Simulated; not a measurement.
The system is NbRu3.

```
CELL_PARAMETERS angstrom
2.77506 0.00000 0.00000
-1.38753 2.40327 0.00000
0.00000 0.00000 9.01327
ATOMIC_POSITIONS crystal
Ru 0.33333 0.66667 0.23509
Ru 0.33333 0.66667 0.76491
Ru 0.00000 0.00000 0.00000
Nb 0.00000 0.00000 0.50000
```

The cell comes from a database or a generator and needn't be the stable form of this composition.

```yaml
Program: an electronic-structure code
Task: relaxation of cell and atoms
Functional: PBEsol
Potentials_or_basis: built-in PAW
Cutoff: "420 eV (not typed: the program's choice for these potentials)"
k_mesh: 11 × 11 × 3
Occupations: fermi-dirac, width 0.05 eV
Spin: no spin polarisation
```

At the start: volume 15.03 Å³/atom.

Q: How do energy, volume and symmetry change on relaxing?

A: It ends after 7 steps and the volume is 14.34 Å³/atom (-4.6 %); space group P-6m2 (No. 187, to 0.05 Å).

The path:
```csv
step,energy change (eV),largest force (eV/Å),volume (Å³)
1,0.0000,0.2786,60.11
2,-0.1098,0.1260,57.75
3,-0.1132,0.0359,57.32
4,-0.1134,0.0144,57.36
5,-0.1134,0.0018,57.37
6,-0.1134,0.0001,57.37
7,-0.1127,0.0001,57.37
```

Final structure:
```
Ru Nb
1.0
     2.72809    0.00000    0.00000
    -1.36405    2.36260    0.00000
     0.00000    0.00000    8.90150
Ru Nb
3 1
Direct
  0.33333 0.66667 0.23401
  0.33333 0.66667 0.76599
  0.00000 0.00000 0.00000
  0.00000 0.00000 0.50000
```

Caveat: the plane-wave basis is chosen anew once the cell has moved, so the energies of steps on either side of that aren't comparable; the PAW data sets come from PBE, with cores solved anew for the run's functional, which leaves a small shift of forces and pressure.

Run time: the PBEsol cell relaxation behind this (4 atoms in its input) took 29 s (wall time) on 2 threads of Arm Neoverse V1, with a peak memory of 0.36 GiB. Command: `dft run input.yaml --threads 2 --pin off --max-ram 5632MiB --backend cpu --events-out ev --progress --plain --runs-dir out`. The host was shared, so the time is rough. The program was a development build.
